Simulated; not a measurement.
# NbN (P6_3/mmc): response to moved atoms and strain

How does NbN (P6_3/mmc) push back when it is distorted? Each run changes the relaxed cell in one way.

Computed with an electronic-structure code (DFT PBE with spin–orbit coupling, plane waves, PAW, unless a step's input says otherwise).

1 further run of the same task is left out (it didn't finish).

### Step 1. The system as given

The structure is hexagonal, space group P6_3/mmc (No. 194). Conventional cell: a = 2.983 Å, b = 2.983 Å, c = 5.570 Å, α = 90.00°, β = 90.00°, γ = 120.00°. Nb (site symmetry -6m2) is surrounded by 6 N at 2.21 Å. N (site symmetry -3m) is surrounded by 6 Nb at 2.21 Å.

Structure file:

```cif
data_structure
_symmetry_space_group_name_H-M 'P 1'
_symmetry_Int_Tables_number 1
_cell_length_a 2.9831
_cell_length_b 2.9831
_cell_length_c 5.5700
_cell_angle_alpha 90.000
_cell_angle_beta 90.000
_cell_angle_gamma 120.000
_cell_volume 42.92
loop_
_atom_site_label
_atom_site_type_symbol
_atom_site_fract_x
_atom_site_fract_y
_atom_site_fract_z
_atom_site_occupancy
Nb1 Nb 0.33333 0.66667 0.25000 1
Nb2 Nb 0.66667 0.33333 0.75000 1
N1 N 0.00000 0.00000 0.00000 1
N2 N 0.00000 0.00000 0.50000 1
```

This cell comes from an earlier session at PBE with spin–orbit coupling: 10.731 Å³/atom at 0.00 GPa, on a 14×14×6 mesh.

The changes: atom 4 (N) moved 0.05 Å along z; strain e5 = -0.02, atoms carried along.

### Step 2. Atom 4 (N) moved 0.05 Å along z

input.yaml

```yaml
crystal:
  lattice:
    - [2.9830570581, 0.0, 0.0]
    - [-1.4915285291, 2.5834031932, 0.0]
    - [0.0, 0.0, 5.5699740294]
  atoms:
    - { symbol: Nb, position: [0.3333333333, 0.6666666667, 0.25], spin: 0.05, spin_axis: [0.0, 0.0, 1.0] }
    - { symbol: Nb, position: [0.6666666667, 0.3333333333, 0.75], spin: 0.05, spin_axis: [0.0, 0.0, 1.0] }
    - { symbol: "N", position: [0.0, 0.0, 0.0] }
    - { symbol: "N", position: [0.0, 0.0, 0.5089767025] }
basis:
  ecutwfc: 420
  ecutrho_ratio: 4
kpoints:
  mp_grid: { grid: [14, 14, 6] }
hamiltonian:
  xc: pbe
scf:
  occupations: { method: gaussian, width: 0.05 }
  lower_state_search: "off"
output:
  forces: true
  stress: true
  eigenvalues: true
  populations: true
  write_density: true
  write_potential: true
  elf: true
  volumetric_format: npy
magnetization:
  noncollinear: true
  spin_orbit: true
checkpoint:
  read: start.run
  write: ck
  compress: false
  write_wavefunctions: false
  write_every: 100000
```

start.run holds the converged state of the cell before the atoms were moved.

The run is started by

```bash
> dft run input.yaml --threads 4 --pin off --max-ram 7168MiB --backend cpu --events-out ev --progress --plain --runs-dir out
```

What it wrote, shortened:

```text
Warning: output.stress: scf.convergence.dr2_threshold = 1e-7 eV (the SCF's general default) is looser than the 4e-10 eV advised for a printed stress (1e-10 eV for each atom of the cell: 4). What an SCF threshold leaves in a stress goes as its square root, and in the free energy as the [...]
Warning: checkpoint.read: the run can stay near the saved state's solution: 1 site(s) moved relative to the saved geometry (max |Δs| = 8.977e-3 fractional); the SCF starts from the saved state under `checkpoint.density_extrapolation: transplant`, in force with no word given. A run without [...]
Warning: RAYON_NUM_THREADS=4 ignored (pool sized by the plan → 4); use --threads N
[...]
Pseudopotentials: kind: paw_fr
Pseudopotential: Nb, paw_fr, valence charge 13, recommended cutoff 420 eV (normal), Nb.paw#standard-fr
Pseudopotential: N, paw_fr, valence charge 5, recommended cutoff 420 eV (normal), N.paw#standard-fr
Functional definition: PBE
[...]
Crystal: 4 atoms, lattice volume = 42.925 Å³
Basis set: ecut = 420 eV, 835 PW (Γ), exchange–correlation on 40×40×80 points (8 copies of the dense FFT grid, shifted against one another)
Bands: 44, of which v1, the nominal top of the filled ones, is band 36 counted from 1 (35 counted from 0)
Symmetry: 3 space group operations + 3 with time reversal
Magnetic group: BNS 156.51 (UNI 1281), of the structure as read, at distance tolerance 3.5e-5 Å
k-points: 212 of 1176 (time reversal used)
Projection manifold: j_resolved (fully-relativistic pseudo-atomic orbitals)
[...]
Starting moments: Σ|m| = 0.1 μB on 2 of 4 sites; this step starts from the density that it was given
[...]
SCF iter   1: F=—  HF=-9879.017622 eV  |F-HF|=—  |Δ(HF+E_count)|=         —  Δρ=3.28e-3  dr2=3.84e-3  dr2_m=8.25e-13  ethr=1.07e-5  |M|=2.82e-7 ∫|m|=1.92e-6 μB  |m|>n=0.0e0 m-floor=0.0e0 τ_xc=8.1e-15 mc-row=0.0e0  β_m=0.30  ⟨swp⟩=1.6  Hψ=53159  notcnv=0
[...]
spin=Noncollinear: Kerker preconditioning applied to the charge; magnetization (m_x, m_y, m_z) channels mix plain (no charge-response kernel on spin).
[...]
SCF iter   6: F=-9879.016661 eV  HF=-9879.016661 eV  |F-HF|=3.22e-8  |Δ(HF+E_count)|=   1.05e-7  Δρ=9.86e-6  dr2=6.26e-8  dr2_m=4.38e-15  ethr=2.78e-10  |M|=7.06e-9 ∫|m|=7.30e-8 μB  |m|>n=0.0e0 m-floor=0.0e0 τ_xc=1.9e-16 mc-row=0.0e0  ⟨swp⟩=9.2  Hψ=56833  notcnv=0
WARN: the starting moments were not kept: the SCF closed with an absolute magnetisation of 7.2e-8 μB, where they sum to 0.1 μB in size (2 sites). That is at most 0.1 of that sum. Measured as dr2_m measures the in/out step, that magnetisation stands 5.7e-16 eV from none, at or under the [...]
SCF converged after 6 iterations
Magnetization: |M| = 0.0000 μB,  M = (+0.0000, -0.0000, -0.0000) μB
Absolute magnetization: 0.0000 μB (∫|m|, with the PAW one-centre terms)
  site 0: m = (+0.0000, -0.0000, +0.0000) μB, |m| = 0.0000 μB  (R = 0.91 Å)
  site 1: m = (-0.0000, -0.0000, +0.0000) μB, |m| = 0.0000 μB  (R = 0.90 Å)
  site 2: m = (+0.0000, -0.0000, -0.0000) μB, |m| = 0.0000 μB  (R = 0.91 Å)
  site 3: m = (-0.0000, -0.0000, -0.0000) μB, |m| = 0.0000 μB  (R = 0.90 Å)
Free energy (F): -9879.016661 eV
[...]
E sigma→0 (E₀):  -9879.015886 eV
Entropy (-TS):   -0.001550 eV (-0.387 meV/atom)
Fermi energy:    19.967492 eV
[...]
--- Forces (eV/Å), atoms counted from 1 ---
  atom   1  Nb     0.00000000    -0.00000000     0.37726625
  atom   2  Nb     0.00000000    -0.00000000     0.43693231
  atom   3  N      0.00000000    -0.00000000     0.11092349
  atom   4  N     -0.00000000     0.00000000    -0.92515168
[...]
--- Stress (GPa, compression-positive) ---
        0.274908       0.000000      -0.000000
        0.000000       0.274908       0.000000
       -0.000000       0.000000       0.210411
  P = ⅓ Tr σ = 0.2534 GPa (2.534 kbar)
--- Band table (eV; the first three rows and the last of 212) ---
[...]
--- Löwdin populations: 4 sites ---
  site symbol       q [e]
     0     Nb     12.3309
     1     Nb     12.3300
     2      N      5.5996
     3      N      5.5987
  spilling = 0.003909 (of n_electrons = 36.000000)
```

Wall time 38 s (4 threads of Arm Neoverse V2, shared host); peak memory 0.94 GiB.

In short: volume 10.731 Å³/atom, pressure 0.25 GPa, metallic, no moment left.

Forces on the atoms, as numbers:

```csv
atom,x (eV/Å),y (eV/Å),z (eV/Å)
Nb1,0.000,0.000,0.377
Nb2,0.000,0.000,0.437
N3,0.000,0.000,0.111
N4,0.000,0.000,-0.925
```

Density in a lattice plane of the grid's cell (edges 2.98 and 5.57 Å, at 0.000 of the third edge), which holds N.

Ten even steps from '0' (0.19 e/Å³) to '9' (3.52 e/Å³):
```
984100000148
542100000124
111000000011
000011211000
000012321000
000011211000
211000000011
652100000125
985200000258
996200000269
974100000147
432100000123
110000000001
000011211000
000012321000
000011211000
111000000011
542100000124
984100000148
996200000269
```
Columns run along the first of these edges and rows up along the second, over one cell in 12 and 20 even steps from the bottom left corner. Atoms in the plane (fractional): N at (0.00, 0.00), N at (0.00, 0.51).

ELF in the same plane.

Values, 12 rows by 6 columns:
```
0.69 0.78 0.31 0.08 0.31 0.78
0.57 0.36 0.16 0.27 0.16 0.36
0.13 0.12 0.33 0.58 0.33 0.12
0.62 0.41 0.17 0.26 0.17 0.41
0.62 0.78 0.33 0.08 0.33 0.78
0.01 0.71 0.57 0.14 0.57 0.71
0.74 0.77 0.29 0.08 0.29 0.77
0.53 0.33 0.16 0.27 0.17 0.33
0.13 0.12 0.34 0.58 0.34 0.12
0.58 0.37 0.17 0.26 0.17 0.37
0.69 0.78 0.31 0.08 0.31 0.78
0.00 0.70 0.57 0.14 0.57 0.70
```
Columns run along the first of these edges and rows up along the second, over one cell in 6 and 12 even steps from the bottom left corner. Atoms in the plane (fractional): N at (0.00, 0.00), N at (0.00, 0.51).

Both are smooth fields of the valence electrons: close to the nuclei they are not physical.

Maxima of ELF outside the ion cores: 0.81 in the shell around N, 0.7 Å from N; 0.69 between the atoms, 1.7 Å from Nb.

ELF in the plane through atom 2 (Nb) and two of its nearest N neighbours, 7.2 Å on a side, that atom in the middle and its first bond to the right.

Ten even steps from '0' (0.04) to '9' (0.80):
```
5213689862024553233101379
2221222111234322222321148
2225898612699996227998522
1138846953894498348637830
1028845953984388348857841
4314899832699997215898623
8851122222234432111122123
9984101232356520158986322
9863111213898982389889724
3321111104860684497139825
2344212212898982389789723
4664226752256631247887410
4653259996200122212211013
2221279997311222389984138
2211146653111111595488359
4432111223211110596488359
7764212456412442268985137
7875322576325897311122222
5654222343237999620123235
```
Atoms in the plane (Å from the middle): Nb (-2.0, 2.2), Nb (2.4, 2.2), Nb (0.0, 0.0), N (0.1, 2.2), Nb (2.0, -2.2), N (2.2, 0.0).

### Step 3. Strain e5 = -0.02, atoms carried along

input.yaml

```yaml
crystal:
  lattice:
    - [2.9830570581, 0.0, -0.0298305706]
    - [-1.4915285291, 2.5834031932, 0.0149152853]
    - [-0.0556997403, 0.0, 5.5699740294]
  atoms:
    - { symbol: Nb, position: [0.3333333333, 0.6666666667, 0.25], spin: 0.05, spin_axis: [0.0, 0.0, 1.0] }
    - { symbol: Nb, position: [0.6666666667, 0.3333333333, 0.75], spin: 0.05, spin_axis: [0.0, 0.0, 1.0] }
    - { symbol: "N", position: [0.0, 0.0, 0.0] }
    - { symbol: "N", position: [0.0, 0.0, 0.5] }
basis:
  ecutwfc: 420
  ecutrho_ratio: 4
kpoints:
  mp_grid: { grid: [14, 14, 6] }
hamiltonian:
  xc: pbe
scf:
  occupations: { method: gaussian, width: 0.05 }
output:
  forces: true
  stress: true
  eigenvalues: true
  populations: true
magnetization:
  noncollinear: true
  spin_orbit: true
```

The run is started by

```bash
> dft run input.yaml --threads 4 --pin off --max-ram 7168MiB --backend cpu --events-out ev --progress --plain --runs-dir out
```

What it wrote, shortened:

```text
Warning: output.stress: scf.convergence.dr2_threshold = 1e-7 eV (the SCF's general default) is looser than the 4e-10 eV advised for a printed stress (1e-10 eV for each atom of the cell: 4). What an SCF threshold leaves in a stress goes as its square root, and in the free energy as the [...]
Warning: RAYON_NUM_THREADS=4 ignored (pool sized by the plan → 4); use --threads N
[...]
[... 4 set-up lines as earlier in the session ...]
[...]
Crystal: 4 atoms, lattice volume = 42.920 Å³
Basis set: ecut = 420 eV, 831 PW (Γ), exchange–correlation on 40×40×80 points (8 copies of the dense FFT grid, shifted against one another)
Bands: 44, of which v1, the nominal top of the filled ones, is band 36 counted from 1 (35 counted from 0)
Symmetry: 2 space group operations + 2 with time reversal
Magnetic group: BNS 15.89 (UNI 96), of the structure as read, at distance tolerance 3.5e-5 Å
k-points: 324 of 1176 (time reversal used)
[...]
WARN: the starting moments were not kept: the SCF closed with an absolute magnetisation of 2.2e-6 μB, where they sum to 0.1 μB in size (2 sites). That is at most 0.1 of that sum. Measured as dr2_m measures the in/out step, that magnetisation stands 5.1e-13 eV from none, at or under the [...]
SCF converged after 13 iterations
Magnetization: |M| = 0.0000 μB,  M = (-0.0000, -0.0000, -0.0000) μB
Absolute magnetization: 0.0000 μB (∫|m|, with the PAW one-centre terms)
  site 0: m = (-0.0000, -0.0000, -0.0000) μB, |m| = 0.0000 μB  (R = 0.91 Å)
  site 1: m = (-0.0000, -0.0000, -0.0000) μB, |m| = 0.0000 μB  (R = 0.91 Å)
  site 2: m = (-0.0000, +0.0000, +0.0000) μB, |m| = 0.0000 μB  (R = 0.91 Å)
  site 3: m = (-0.0000, -0.0000, +0.0000) μB, |m| = 0.0000 μB  (R = 0.91 Å)
Free energy (F): -9879.029591 eV
[...]
E sigma→0 (E₀):  -9879.028823 eV
Entropy (-TS):   -0.001537 eV (-0.384 meV/atom)
Fermi energy:    19.968796 eV
[...]
--- Forces (eV/Å), atoms counted from 1 ---
  atom   1  Nb     0.00000000    -0.00737174     0.00000000
  atom   2  Nb    -0.00000000     0.00737174     0.00000000
  atom   3  N      0.00000000     0.00000000     0.00000000
  atom   4  N      0.00000000     0.00000000     0.00000000
[...]
--- Stress (GPa, compression-positive) ---
        0.239552       0.000000       3.797831
        0.000000       0.091771       0.000000
        3.797831       0.000000       0.129392
  P = ⅓ Tr σ = 0.1536 GPa (1.536 kbar)
--- Band table (eV; the first three rows and the last of 324) ---
[...]
--- Löwdin populations: 4 sites ---
  site symbol       q [e]
     0     Nb     12.3303
     1     Nb     12.3303
     2      N      5.5994
     3      N      5.5994
  spilling = 0.003907 (of n_electrons = 36.000000)
```

Run time: 75 s. Hardware: 4 threads of Arm Neoverse V2, shared host; peak memory 1.2 GiB.

In short: volume 10.730 Å³/atom, pressure 0.15 GPa, no gap, no moment left.

### Step 4. The distortions side by side

| change | change of free energy (meV/atom) | largest force (eV/Å) | largest change of stress (GPa) |
| --- | --- | --- | --- |
| atom 4 (N) moved 0.05 Å along z | 5.79 | 0.925 | 0.28 |
| strain e5 = -0.02, atoms carried along | 2.55 | 0.007 | 3.80 |

Moving atom 4 by 0.05 Å meets a restoring force of 0.925 eV/Å along the move, a force constant of about 18.5 eV/Å². The strain e5 = -0.02 changes that stress component by +3.80 GPa (compression positive), a ratio of 190 GPa; that is a secant over a finite strain with the atoms carried along, not the elastic constant. No change lowers the energy by more than 0.5 meV/atom; other distortions weren't tried. A run loses the moments it was seeded with; other starts can end magnetic.
